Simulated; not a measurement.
# Pb (Im-3m): settings compared

One crystal, Pb, is run at these levels: RPBE+D3(BJ), RPBE+D4; tasks: relaxation of cell and atoms.

Everything below comes from runs of the program. Logs are shortened: lines on timing, memory, paths and dates and some standing lists are left out, and cuts for length are marked.

**1. Starting point**

The structure is cubic, space group Im-3m (No. 229). The conventional cell has a = 3.959 Å, b = 3.959 Å, c = 3.959 Å, α = 90.00°, β = 90.00°, γ = 90.00°. Pb (site symmetry m-3m) is surrounded by 8 Pb at 3.43 Å.

This isn't the form of Pb at room conditions, which is fcc.

**2. Relaxation of cell and atoms, RPBE+D3(BJ)**

File input.yaml:

```yaml
crystal:
  lattice:
    - [-1.9796595667, 1.9796595667, 1.9796595667]
    - [1.9796595667, -1.9796595667, 1.9796595667]
    - [1.9796595667, 1.9796595667, -1.9796595667]
  atoms:
    - { symbol: Pb, position: [0.0, 0.0, 0.0] }
hamiltonian:
  xc: rpbe
  pseudopotentials: { kind: paw }
  dispersion: d3bj
kpoints:
  mp_grid: { grid: [9, 9, 9] }
scf:
  occupations: { method: fermi_dirac, width: 0.05 }
output:
  forces: true
  stress: true
  eigenvalues: true
relax:
  f_tol: 0.01
  max_steps: 40
  cell: { stress_tol: 0.05 }
```

Potentials or basis: built-in PAW.

On the command line:

```sh
dft run input.yaml --threads 2 --pin off --max-ram 5632MiB --backend cpu --events-out ev --progress --plain --runs-dir out
```

Output:

```text
Warning: RAYON_NUM_THREADS=2 ignored (pool sized by the plan → 2); use --threads N
Engine: dft, aarch64-unknown-linux-gnu
Pseudopotentials: kind: paw
Pseudopotential: Pb, paw, valence charge 14, recommended cutoff 420 eV (normal), Pb.paw
Functional definition: RPBE
  parameter kappa = 0.804
  parameter beta = 0.06672455060314922
  exchange = rpbe_x(kappa = kappa, mu = beta*pi^2/3)
  correlation = pbe_c(beta = beta)
Crystal: 1 atoms, lattice volume = 31.034 Å³
Basis set: ecut = 420 eV, 603 PW (Γ), exchange–correlation on 48×48×48 points (8 copies of the dense FFT grid, shifted against one another)
Bands: 11, of which v1, the nominal top of the filled ones, is band 7 counted from 1 (6 counted from 0)
Symmetry: 48 space group operations
Space group: Im-3m (ITA 229), of the structure as read, at distance tolerance 3.1e-5 Å
k-points: 35 of 729
Non-local potential: Pb, projectors of the file, l = 0: 2, l = 1: 2, l = 2: 2, l = 3: 2
PAW form: soft (Blöchl's): semilocal exchange-correlation on the pseudo side does not see the compensation charge
PAW frozen core: Pb, regenerated for the run's functional, and the local potential with it (the file was generated under x = pbe(κ = 0.804, μ = 0.2195149727645171), c = pbe(β = 0.06672455060314922))
PAW one-centre angular grid: Pb, 590 points (default); XC on 64 Gauss nodes
Initial density: superposition of atomic densities (neutral atoms: chi_scale 0, normalization atom), corrected by the library's trained network
Initial wavefunctions: pseudopotential atomic-orbital guess
Functional: x = rpbe, c = pbe(β = 0.06672455060314922)
SCF iter   1: F=—  HF=-11923.937748 eV  |F-HF|=—  |Δ(HF+E_count)|=         —  Δρ=2.36e-3  dr2=1.05e-3  ethr=1.77e-3  ⟨swp⟩=5.8  Hψ=2533  notcnv=0
preconditioner: auto → none  [insulator: Δε(μ)=0.223 eV  Ē_g=20.054 eV  σ=0.050 eV  W_gap=0.81  n_scr=12 (ndim 8)  ℏωp=24.9 eV  f_vac=0.000  D(μ)=0.54/eV (n_scr^D=0)  ε∞_Penn≈2.5]
SCF iter   2: F=—  HF=-11923.937034 eV  |F-HF|=—  |Δ(HF+E_count)|=   7.14e-4  Δρ=5.53e-4  dr2=5.90e-5  ethr=7.51e-6  ⟨swp⟩=2.0  Hψ=898  notcnv=0  defer=1
SCF iter   3: F=—  HF=-11923.937053 eV  |F-HF|=—  |Δ(HF+E_count)|=   1.88e-5  Δρ=2.58e-4  dr2=1.12e-5  ethr=4.22e-7  ⟨swp⟩=1.2  Hψ=392  notcnv=0  defer=1
iter 4 did not close the SCF: its close was put off for the readings that it lacked (scf_convergence_deferred on its scf_iter line)
SCF iter   4: F=-11923.937057 eV  HF=-11923.937057 eV  |F-HF|=3.16e-9  |Δ(HF+E_count)|=   4.52e-6  Δρ=1.46e-5  dr2=4.22e-8  ethr=8.00e-8  ⟨swp⟩=2.0  Hψ=445  notcnv=0  defer=1
iter 5 did not close the SCF: its close was put off for the readings that it lacked (scf_convergence_deferred on its scf_iter line)
SCF iter   5: F=-11923.937057 eV  HF=-11923.937057 eV  |F-HF|=2.55e-10  |Δ(HF+E_count)|=   1.02e-8  Δρ=2.28e-6  dr2=2.16e-9  ethr=3.02e-10  ⟨swp⟩=2.0  Hψ=612  notcnv=0  defer=1
SCF iter   6: F=-11923.937057 eV  HF=-11923.937057 eV  |F-HF|=8.91e-11  |Δ(HF+E_count)|=  3.33e-10  Δρ=4.72e-7  dr2=9.56e-11  ethr=1.55e-11  ⟨swp⟩=2.5  Hψ=1626  notcnv=0
SCF 1 converged in 6 iterations: F = -11923.937057 eV  dr2 = 9.56e-11
relax step   1: F+E_penalty+E_count = -11923.93705709 eV  Δ(F+E_penalty+E_count) = +0.000e0 eV  max|allowed force component| = 0.000e0 eV/Å  Δτ_max = 0.0000 Å  P = -17.243 GPa  Ω = 31.034 Å³  (6 SCF iters, dr2 threshold 1.00e-7 eV, accepted)
Crystal: 1 atoms, lattice volume = 26.713 Å³
Basis set: ecut = 420 eV, 531 PW (Γ), exchange–correlation on 48×48×48 points (8 copies of the dense FFT grid, shifted against one another)
Initial density: handed on by an earlier stage of this run
Initial wavefunctions: those handed on with the density
iter 1 solved again at ethr=5.44e-6 eV; its pass at ethr=3.10e-3 eV (dr2=7.61e-4 eV) is discarded
SCF iter   1: F=—  HF=-11924.366775 eV  |F-HF|=—  |Δ(HF+E_count)|=         —  Δρ=1.95e-3  dr2=8.91e-4  ethr=5.44e-6  ⟨swp⟩=2.2  Hψ=4081  notcnv=0
preconditioner: auto → none  [insulator: Δε(μ)=0.235 eV  Ē_g=20.780 eV  σ=0.050 eV  W_gap=0.70  n_scr=12 (ndim 8)  ℏωp=26.9 eV  f_vac=0.000  D(μ)=0.41/eV (n_scr^D=0)  ε∞_Penn≈2.7]
SCF iter   2: F=—  HF=-11924.366715 eV  |F-HF|=—  |Δ(HF+E_count)|=   6.06e-5  Δρ=1.04e-3  dr2=1.17e-4  ethr=5.44e-6  ⟨swp⟩=2.0  Hψ=644  notcnv=0
SCF iter   3: F=—  HF=-11924.366816 eV  |F-HF|=—  |Δ(HF+E_count)|=   1.02e-4  Δρ=3.27e-4  dr2=1.24e-5  ethr=8.36e-7  ⟨swp⟩=1.5  Hψ=410  notcnv=0
SCF iter   4: F=—  HF=-11924.366826 eV  |F-HF|=—  |Δ(HF+E_count)|=   9.58e-6  Δρ=1.33e-5  dr2=4.01e-8  ethr=7.14e-10  ⟨swp⟩=5.7  Hψ=2422  notcnv=0
[... 18 lines left out ...]
preconditioner: auto → Kerker (q_TF=auto, 2.520 Å⁻¹)  [metal: Δε(μ)=0.099 eV  Ē_g=21.832 eV  σ=0.050 eV  W_gap=0.41  n_scr=12 (ndim 8)  ℏωp=29.3 eV  f_vac=0.000  D(μ)=0.61/eV (n_scr^D=0)]
SCF iter   2: F=—  HF=-11924.572342 eV  |F-HF|=—  |Δ(HF+E_count)|=   6.62e-8  Δρ=1.69e-4  dr2=5.11e-6  ethr=8.13e-8  ⟨swp⟩=2.1  Hψ=598  notcnv=0
SCF iter   3: F=—  HF=-11924.572343 eV  |F-HF|=—  |Δ(HF+E_count)|=   3.64e-7  Δρ=3.45e-5  dr2=1.33e-7  ethr=3.65e-8  ⟨swp⟩=2.4  Hψ=610  notcnv=0
SCF iter   4: F=-11924.572343 eV  HF=-11924.572343 eV  |F-HF|=2.88e-9  |Δ(HF+E_count)|=   3.45e-8  Δρ=4.18e-6  dr2=1.75e-9  ethr=7.14e-10  ⟨swp⟩=5.9  Hψ=1957  notcnv=0
SCF 4 converged in 4 iterations: F = -11924.572343 eV  dr2 = 1.75e-9
relax step   4: F+E_penalty+E_count = -11924.57234288 eV  Δ(F+E_penalty+E_count) = -6.418e-4 eV  max|allowed force component| = 0.000e0 eV/Å  Δτ_max = 0.0000 Å  P = +0.406 GPa  Ω = 22.535 Å³  energy of the carried Pulay correction = +1.480e-3 eV  (4 SCF iters, dr2 threshold 1.00e-7 eV, accepted)
Crystal: 1 atoms, lattice volume = 22.609 Å³
iter 1 solved again at ethr=5.56e-9 eV; its pass at ethr=3.10e-3 eV (dr2=7.78e-7 eV) is discarded
SCF iter   1: F=—  HF=-11924.572420 eV  |F-HF|=—  |Δ(HF+E_count)|=         —  Δρ=7.37e-5  dr2=1.06e-6  ethr=5.56e-9  ⟨swp⟩=3.8  Hψ=3710  notcnv=0
preconditioner: auto → Kerker (q_TF=auto, 2.519 Å⁻¹)  [metal: Δε(μ)=0.106 eV  Ē_g=21.817 eV  σ=0.050 eV  W_gap=0.44  n_scr=12 (ndim 8)  ℏωp=29.2 eV  f_vac=0.000  D(μ)=0.60/eV (n_scr^D=0)]
SCF iter   2: F=—  HF=-11924.572421 eV  |F-HF|=—  |Δ(HF+E_count)|=   5.99e-7  Δρ=4.57e-5  dr2=3.55e-7  ethr=5.56e-9  ⟨swp⟩=2.0  Hψ=601  notcnv=0
SCF iter   3: F=-11924.572421 eV  HF=-11924.572421 eV  |F-HF|=1.76e-9  |Δ(HF+E_count)|=   4.30e-8  Δρ=9.02e-6  dr2=8.85e-9  ethr=7.14e-10  ⟨swp⟩=4.1  Hψ=2076  notcnv=0
SCF 5 converged in 3 iterations: F = -11924.572421 eV  dr2 = 8.85e-9
relax step   5: F+E_penalty+E_count = -11924.57242114 eV  Δ(F+E_penalty+E_count) = -7.826e-5 eV  max|allowed force component| = 0.000e0 eV/Å  Δτ_max = 0.0000 Å  P = +0.006 GPa  Ω = 22.609 Å³  energy of the carried Pulay correction = +1.463e-3 eV  (3 SCF iters, dr2 threshold 1.00e-7 eV, accepted)
Initial wavefunctions: pseudopotential atomic-orbital guess (no wavefunctions were taken with the density)
iter 1 solved again at ethr=1.81e-7 eV; its pass at ethr=3.10e-3 eV (dr2=2.53e-5 eV) is discarded
SCF iter   1: F=—  HF=-11924.571788 eV  |F-HF|=—  |Δ(HF+E_count)|=         —  Δρ=2.97e-4  dr2=3.31e-6  ethr=1.81e-7  ⟨swp⟩=3.7  Hψ=3839  notcnv=0
preconditioner: auto → Kerker (q_TF=auto, 2.519 Å⁻¹)  [metal: Δε(μ)=0.106 eV  Ē_g=21.816 eV  σ=0.050 eV  W_gap=0.44  n_scr=12 (ndim 8)  ℏωp=29.2 eV  f_vac=0.000  D(μ)=0.60/eV (n_scr^D=0)]
SCF iter   2: F=—  HF=-11924.571791 eV  |F-HF|=—  |Δ(HF+E_count)|=   2.99e-6  Δρ=1.56e-4  dr2=8.16e-7  ethr=2.36e-8  ⟨swp⟩=2.1  Hψ=632  notcnv=0
SCF iter   3: F=—  HF=-11924.571789 eV  |F-HF|=—  |Δ(HF+E_count)|=   2.10e-6  Δρ=1.94e-5  dr2=2.03e-8  ethr=5.83e-9  ⟨swp⟩=2.0  Hψ=640  notcnv=0
SCF iter   4: F=—  HF=-11924.571789 eV  |F-HF|=—  |Δ(HF+E_count)|=   2.47e-8  Δρ=1.09e-6  dr2=1.98e-10  ethr=1.45e-10  ⟨swp⟩=2.9  Hψ=621  notcnv=0
SCF iter   5: F=—  HF=-11924.571789 eV  |F-HF|=—  |Δ(HF+E_count)|=  1.27e-11  Δρ=3.69e-7  dr2=1.59e-11  ethr=1.00e-12  ⟨swp⟩=7.4  Hψ=2111  notcnv=0
SCF iter   6: F=-11924.571789 eV  HF=-11924.571789 eV  |F-HF|=3.64e-12  |Δ(HF+E_count)|=  3.64e-12  Δρ=6.67e-8  dr2=8.80e-13  ethr=1.00e-12  ⟨swp⟩=5.1  Hψ=1395  notcnv=0
SCF 6 converged in 6 iterations: F = -11924.571789 eV  dr2 = 8.80e-13
relax step   6: F+E_penalty+E_count = -11924.57178916 eV  Δ(F+E_penalty+E_count) = +6.320e-4 eV  max|allowed force component| = 0.000e0 eV/Å  Δτ_max = 0.0000 Å  P = -0.027 GPa  Ω = 22.609 Å³  stress off target by 2.72e-2 GPa  SCF on the basis re-selected at this cell (its energy is not comparable with the rows above)  (6 SCF iters)
basis re-selected at this cell: Δ(F+E_penalty+E_count) = +6.320e-4 eV, ΔP = -0.033 GPa vs the last step (what re-selecting the basis moved, of the pressure what is left beyond the Pulay correction that the steps carried, after the strain that the cell walked since its last selection, with what the two solves' SCF thresholds leave and, on support functions, any second-order correction that the steps lacked; it is no measure of the basis error at this ecutwfc). This SCF's stress stands 2.72e-2 GPa from its target on what of the cell is left free (relax.cell.stress_tol is 5.00e-2 GPa) and its largest allowed force component is 0.00e0 eV/Å (relax.f_tol is 1.00e-2 eV/Å): within both
SCF converged after 6 iterations
Free energy (F): -11924.571789 eV
Harris-Foulkes:  -11924.571789 eV  (|F-HF|=3.64e-12)
Internal energy: -11924.566866 eV  (E = F + TS)
E sigma→0 (E₀):  -11924.569327 eV
Entropy (-TS):   -0.004923 eV (-4.923 meV/atom)
Fermi energy:    16.111250 eV
--- Per-component energies (eV) ---
  E_band       = 29.216427
  E_kinetic    = 294.978332
  E_local      = -814.344743  (includes V_loc(G=0)·N_el)
  E_nonlocal   = 349.889153
  E_hartree    = 335.283939
  E_xc         = -223.323246
  E_vxc        = -135.370958  (∫ρ·V_xc dr)
  E_paw        = -10421.915461  (= ΣΔE_a)
  E_vpaw       = -336.503297  (= ΣTr[D̂ρ^β])
  E_aug_tail   = 0.000052  (compensation charges beyond the density's cutoff)
  E_ewald      = -1441.512428
  E_disp       = -3.700539  (pairwise vdW)
  E_core_change = 0.078076  (= ΣΔE_core)
  E_smearing   = -0.004923  (= −TS)
  E_closure    = 0.000000  (closes the sum)
  Σ components = -11924.571789   (vs F -11924.571789, Δ=0.00e0)
--- Forces (eV/Å), atoms counted from 1 ---
  atom   1  Pb    -0.00000000     0.00000000     0.00000000
  max |Σ_I F_I| component: 4.31e-31 eV/Å
--- Stress (GPa, compression-positive) ---
       -0.027213       0.000000       0.000000
       -0.000000      -0.027213       0.000000
       -0.000000       0.000000      -0.027213
  P = ⅓ Tr σ = -0.0272 GPa (-0.272 kbar)
--- Band table (eV; the first three rows and the last of 35) ---
  k-point 0: bands = ["-1.5184", "-1.5184", "-1.5184", "-0.9952", "-0.9952", "1.9985", "26.8818", "26.8818", "26.8818", "27.4640", "27.4640"]
  k-point 1: bands = ["-1.5434", "-1.4992", "-1.4250", "-1.0218", "-0.9960", "2.3363", "23.7686", "25.6565", "25.8968", "26.9344", "27.3230"]
  k-point 2: bands = ["-1.6063", "-1.4912", "-1.1806", "-1.0654", "-0.9974", "3.3747", "19.1745", "23.5428", "24.1801", "26.2949", "27.0478"]
  k-point 34: bands = ["-1.7060", "-1.6853", "-0.7794", "-0.7794", "-0.7661", "11.7092", "15.6043", "15.6043", "15.7172", "21.2413", "22.0752"]
--- Relaxed structure (5 steps of the walk, 5 accepted, 1 SCFs on fresh bases) ---
  F+E_penalty+E_count = -11924.57178916 eV   max|allowed force component| = 0.000e0 eV/Å   (the final SCF, on the basis selected at the relaxed cell)
  cell:  # Å, volume = 22.6088 Å³
    - [-1.7813095834021522, 1.7813095834021524, 1.7813095834021522]
    - [1.7813095834021522, -1.7813095834021524, 1.7813095834021522]
    - [1.7813095834021522, 1.7813095834021524, -1.7813095834021522]
  atoms:
    - { symbol: Pb, position: [0.0, 0.0, 0.0] }
```

It took 2.8 s on 2 threads of Arm Neoverse V2, shared host; peak memory 0.29 GiB.

Results:

```yaml
Free_energy: -11924.5718 eV
Relaxed_volume: 22.61 Å³/atom
Relaxed_cell: a = 3.085 Å, b = 3.085 Å, c = 3.085 Å, α = 109.47°, β = 109.47°, γ = 109.47°
Space_group_after_relaxing_to_0.05_Å: Im-3m (No. 229)
Energy_gained_by_relaxing: 634.7 meV/atom
Ionic_steps: 6
Pressure_after_relaxing: 0.0 GPa
Band_gap_on_the_k_mesh: none (metal or under the smearing width)
```

Step by step:
| step | energy change (eV) | largest force (eV/Å) | volume (Å³) |
| --- | --- | --- | --- |
| 1 | 0.0000 | 0.0000 | 31.03 |
| 2 | -0.4298 | 0.0000 | 26.71 |
| 3 | -0.6346 | 0.0000 | 22.81 |
| 4 | -0.6353 | 0.0000 | 22.53 |
| 5 | -0.6354 | 0.0000 | 22.61 |
| 6 | -0.6347 | 0.0000 | 22.61 |

Final structure:
```
Pb
1.0
    -1.78131    1.78131    1.78131
     1.78131   -1.78131    1.78131
     1.78131    1.78131   -1.78131
Pb
1
Direct
  0.00000 0.00000 0.00000
```

Levels at points of the mesh, in eV from the Fermi level:
| k point | band 3 | band 4 | band 5 | band 6 | band 7 | band 8 | band 9 | band 10 | band 11 |
| --- | --- | --- | --- | --- | --- | --- | --- | --- | --- |
| (0.00, 0.00, 0.00) | -17.63 | -17.11 | -17.11 | -14.11 | 10.77 | 10.77 | 10.77 | 11.35 | 11.35 |

Caveat: the volume moved by over 15 %; the plane-wave basis is chosen anew once the cell has moved, so the energies of steps on either side of that aren't comparable; pairwise dispersion overbinds metals, which lowers pressure and volume; the PAW data sets come from PBE, with cores solved anew for the run's functional, which leaves a small shift of forces and pressure. The run has no spin-orbit coupling, so splittings on Pb are missing.

**3. Relaxation of cell and atoms, RPBE+D4**

input.yaml: that of step 2 with these lines changed.

```diff
@@ -10,3 +10,3 @@
   pseudopotentials: { kind: paw }
-  dispersion: d3bj
+  dispersion: d4
 kpoints:
@@ -19,2 +19,6 @@
   eigenvalues: true
+  write_density: true
+  write_potential: true
+  elf: true
+  volumetric_format: npy
 relax:
```

Potentials or basis: built-in PAW.

On the command line:

```sh
dft run input.yaml --threads 2 --pin off --max-ram 5632MiB --backend cpu --events-out ev --progress --plain --runs-dir out
```

Output:

```text
Warning: RAYON_NUM_THREADS=2 ignored (pool sized by the plan → 2); use --threads N
[... 8 set-up lines as earlier in the session ...]
Crystal: 1 atoms, lattice volume = 31.034 Å³
Basis set: ecut = 420 eV, 603 PW (Γ), exchange–correlation on 48×48×48 points (8 copies of the dense FFT grid, shifted against one another)
Bands: 11, of which v1, the nominal top of the filled ones, is band 7 counted from 1 (6 counted from 0)
[... 2 set-up lines as earlier in the session ...]
k-points: 35 of 729
[... 7 set-up lines as earlier in the session ...]
SCF iter   1: F=—  HF=-11922.309248 eV  |F-HF|=—  |Δ(HF+E_count)|=         —  Δρ=2.36e-3  dr2=1.05e-3  ethr=1.77e-3  ⟨swp⟩=5.8  Hψ=2533  notcnv=0
preconditioner: auto → none  [insulator: Δε(μ)=0.223 eV  Ē_g=20.054 eV  σ=0.050 eV  W_gap=0.81  n_scr=12 (ndim 8)  ℏωp=24.9 eV  f_vac=0.000  D(μ)=0.54/eV (n_scr^D=0)  ε∞_Penn≈2.5]
SCF iter   2: F=—  HF=-11922.308534 eV  |F-HF|=—  |Δ(HF+E_count)|=   7.14e-4  Δρ=5.53e-4  dr2=5.90e-5  ethr=7.51e-6  ⟨swp⟩=2.0  Hψ=898  notcnv=0  defer=1
[... 49 lines left out ...]
  E_local      = -1013.437551  (includes V_loc(G=0)·N_el)
  E_nonlocal   = 349.477012
  E_hartree    = 403.399111
  E_xc         = -221.003667
  E_vxc        = -132.095455  (∫ρ·V_xc dr)
  E_paw        = -10421.152385  (= ΣΔE_a)
  E_vpaw       = -335.269477  (= ΣTr[D̂ρ^β])
  E_aug_tail   = 0.000048  (compensation charges beyond the density's cutoff)
  E_ewald      = -1307.908813
  E_disp       = -0.732908  (pairwise vdW)
  E_core_change = 0.078076  (= ΣΔE_core)
  E_smearing   = -0.004409  (= −TS)
  E_closure    = 0.000000  (closes the sum)
  Σ components = -11922.311060   (vs F -11922.311060, Δ=0.00e0)
--- Forces (eV/Å), atoms counted from 1 ---
  atom   1  Pb     0.00000000    -0.00000000    -0.00000000
  max |Σ_I F_I| component: 2.71e-31 eV/Å
--- Stress (GPa, compression-positive) ---
        0.003361       0.000000       0.000000
        0.000000       0.003361       0.000000
       -0.000000       0.000000       0.003361
  P = ⅓ Tr σ = 0.0034 GPa (0.034 kbar)
--- Band table (eV; the first three rows and the last of 35) ---
  k-point 0: bands = ["-6.0972", "-6.0972", "-6.0972", "-5.8580", "-5.8580", "-0.6433", "18.8069", "18.8069", "18.8069", "22.1929", "22.1929"]
  k-point 1: bands = ["-6.1071", "-6.0854", "-6.0537", "-5.8688", "-5.8590", "-0.3909", "16.5471", "18.0108", "18.4582", "20.9864", "21.6564"]
  k-point 2: bands = ["-6.1323", "-6.0674", "-5.9416", "-5.8881", "-5.8612", "0.3644", "13.0698", "16.5715", "17.6147", "19.7954", "20.8972"]
  k-point 34: bands = ["-6.1436", "-6.1345", "-5.7615", "-5.7615", "-5.7572", "5.6683", "10.6338", "10.9054", "10.9054", "15.7482", "16.4338"]
--- Relaxed structure (3 steps of the walk, 3 accepted, 1 SCFs on fresh bases) ---
  F+E_penalty+E_count = -11922.31106035 eV   max|allowed force component| = 0.000e0 eV/Å   (the final SCF, on the basis selected at the relaxed cell)
  cell:  # Å, volume = 30.2692 Å³
    - [-1.9632713512419204, 1.9632713512419204, 1.9632713512419204]
    - [1.9632713512419204, -1.9632713512419204, 1.9632713512419204]
    - [1.9632713512419204, 1.9632713512419204, -1.9632713512419204]
  atoms:
    - { symbol: Pb, position: [0.0, 0.0, 0.0] }
```

rho_z.tsv:

```text
# z_ang	rho[e/angstrom^3]
# format = dft-planar-average/11
# lattice	-1.963271351	1.963271351	1.963271351
# lattice	1.963271351	-1.963271351	1.963271351
# lattice	1.963271351	1.963271351	-1.963271351
# sites	1
# site	82	0.000000000	0.000000000	0.000000000
0.000000	1.055696e0
0.141687	1.016869e0
0.283374	9.114525e-1
0.425061	7.660228e-1
0.566748	6.095398e-1
0.708435	4.645656e-1
[... 16 lines left out ...]
3.117112	9.114525e-1
3.258799	1.016869e0
```

Run time: 2 s. Hardware: 2 threads of Arm Neoverse V2, shared host; peak memory 0.29 GiB.

What came out:

- Free energy: -11922.3111 eV
- Relaxed volume: 30.27 Å³/atom
- Relaxed cell: a = 3.400 Å, b = 3.400 Å, c = 3.400 Å, α = 109.47°, β = 109.47°, γ = 109.47°
- Space group after relaxing (to 0.05 Å): Im-3m (No. 229)
- Energy gained by relaxing: 2.5 meV/atom
- Ionic steps: 4
- Pressure after relaxing: 0.0 GPa
- Band gap on the k mesh: none (metal or under the smearing width)

The path:
| step | energy change (eV) | largest force (eV/Å) | volume (Å³) |
| --- | --- | --- | --- |
| 1 | 0.0000 | 0.0000 | 31.03 |
| 2 | -0.0026 | 0.0000 | 30.32 |
| 3 | -0.0026 | 0.0000 | 30.27 |
| 4 | -0.0025 | 0.0000 | 30.27 |

Final structure:
```
Pb
1.0
    -1.96327    1.96327    1.96327
     1.96327   -1.96327    1.96327
     1.96327    1.96327   -1.96327
Pb
1
Direct
  0.00000 0.00000 0.00000
```

Levels at points of the mesh, in eV from the Fermi level:
```csv
k point,band 3,band 4,band 5,band 6,band 7,band 8,band 9,band 10,band 11
"(0.00, 0.00, 0.00)",-17.26,-17.02,-17.02,-11.81,7.64,7.64,7.64,11.03,11.03
```

Caveat: the plane-wave basis is chosen anew once the cell has moved, so the energies of steps on either side of that aren't comparable; pairwise dispersion overbinds metals, which lowers pressure and volume; the PAW data sets come from PBE, with cores solved anew for the run's functional, which leaves a small shift of forces and pressure. The run has no spin-orbit coupling, so splittings on Pb are missing.
